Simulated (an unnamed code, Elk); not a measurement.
**Bi: Fourier components of the all-electron density**

```
CELL_PARAMETERS angstrom
4.53900 0.00000 0.00000
-2.26950 3.93089 0.00000
0.00000 0.00000 11.82900
ATOMIC_POSITIONS crystal
Bi 0.33333 0.66667 0.25000
Bi 0.66667 0.33333 0.75000
```

Atoms are numbered in the order listed.

The cell comes from COD entry 9011614, which wasn't checked; take it as a given geometry.

Spin–orbit coupling is left out, though it moves levels of the heavy atoms by tenths of an eV or more.

Computed with Elk 11.2.3 with local patches, DFT, PBE, all-electron APW+lo, Dirac cores, scalar-relativistic bands.

Numerical set-up: a Γ-centred 7×7×3 k mesh, Fermi–Dirac smearing of 0.0544 eV, R·Kmax = 8 on the mean sphere radius, lmax = 10, no spin polarisation; the unnamed code's LAPW agrees with Elk's plain run of this crystal in finding no gap (where the two part, Elk's levels and gaps are left out).

|F| is in electrons for the cell listed above (2 atoms), for atoms at rest (no thermal factor, no anomalous dispersion); h k l refer to that cell's reciprocal vectors, one member of each set of equal d and |F|.

| h k l | count | d (Å) | sin θ/λ (1/Å) | F modulus (e) |
| --- | --- | --- | --- | --- |
| 0 0 1 | 2 | 11.8290 | 0.042 | 0.00 |
| 0 0 2 | 2 | 5.9145 | 0.085 | 159.01 |
| 0 0 3 | 2 | 3.9430 | 0.127 | 0.00 |
| 1 0 0 | 6 | 3.9309 | 0.127 | 76.10 |
| 0 1 1 | 12 | 3.7303 | 0.134 | 130.86 |
| 1 0 2 | 12 | 3.2738 | 0.153 | 74.02 |
| 0 0 4 | 2 | 2.9573 | 0.169 | 145.42 |
| 1 -1 -3 | 12 | 2.7838 | 0.180 | 124.39 |
| 0 0 5 | 2 | 2.3658 | 0.211 | 0.00 |
| 1 0 -4 | 12 | 2.3632 | 0.212 | 69.22 |
| 1 1 0 | 6 | 2.2695 | 0.220 | 137.14 |
| 2 -1 1 | 12 | 2.2288 | 0.224 | ? |
| 1 1 2 | 12 | 2.1189 | 0.236 | 134.64 |
| 1 0 5 | 12 | 2.0270 | 0.247 | ? |
| 0 0 6 | 2 | 1.9715 | 0.254 | 131.81 |
| 1 1 3 | 12 | 1.9670 | 0.254 | 0.00 |
| 2 -2 0 | 6 | 1.9654 | 0.254 | 65.90 |
| 2 -2 -1 | 12 | 1.9389 | 0.258 | 113.66 |
| 2 -2 2 | 12 | 1.8652 | 0.268 | 64.84 |
| 1 -2 4 | 12 | 1.8004 | 0.278 | 128.17 |
| 1 -1 6 | 12 | 1.7623 | 0.284 | 63.62 |
| 2 0 -3 | 12 | 1.7590 | 0.284 | 110.17 |
| 0 0 7 | 2 | 1.6899 | 0.296 | 0.00 |
| 2 -1 -5 | 12 | 1.6378 | 0.305 | 0.00 |
| 2 0 4 | 12 | 1.6369 | 0.305 | 62.03 |
| 0 1 -7 | 12 | 1.5525 | 0.322 | ? |
| 2 -2 5 | 12 | 1.5118 | 0.331 | 104.29 |
| 2 -1 6 | 12 | 1.4883 | 0.336 | 119.69 |
| 3 -1 0 | 12 | 1.4857 | 0.337 | 59.81 |
| 0 0 8 | 2 | 1.4786 | 0.338 | 119.37 |

**Question.** Fill in the row 0 1 -7.

**Answer.** |F| = 105.35 e.

**Question.** Fill in the row 2 -1 1.

**Answer.** |F| = 0.00 e.

**Question.** Fill in the row 1 0 5.

**Answer.** |F| = 115.09 e.

**Question.** What is F(000)?

**Answer.** The number of electrons in the cell, 166.

Wall-clock times with 2 atoms in the input: unnamed code, 6.2 s on one thread (processor not recorded). The times give a sense of scale. Some hosts were shared, so the times are rough. The unnamed code was a development build.
